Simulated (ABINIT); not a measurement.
LiBr in ABINIT: the effect of functional

LiBr:

```
Br Li
1.0
     0.00000    2.75065    2.75065
     2.75065    0.00000    2.75065
     2.75065    2.75065    0.00000
Br Li
1 1
Direct
  0.50000 0.50000 0.50000
  0.00000 0.00000 0.00000
```

Alike in all runs:

- Program: ABINIT 10.8.3 (patched build)
- Task: single point
- Potentials or basis: SG15 NC PBE v1.2
- Cutoff: 707 eV
- k mesh: 6 × 6 × 6
- Occupations: fixed
- Spin: no spin polarisation

```csv
functional,gap on the mesh (eV)
PBEsol,4.69
PBE,?
HSE06,6.01
```

What does the run with functional PBE give?

gap on the mesh 4.91 eV.

Caveats: Libxc's HSE differs a little from that of other programs (some runs).

Time and hardware: 3 timed runs behind this (inputs of 2 atoms) needed 1.2 s to 4.7 min of wall time each, on 8 MPI ranks of Intel Xeon 6975P-C (Granite Rapids). The hosts were shared, so the times are rough.
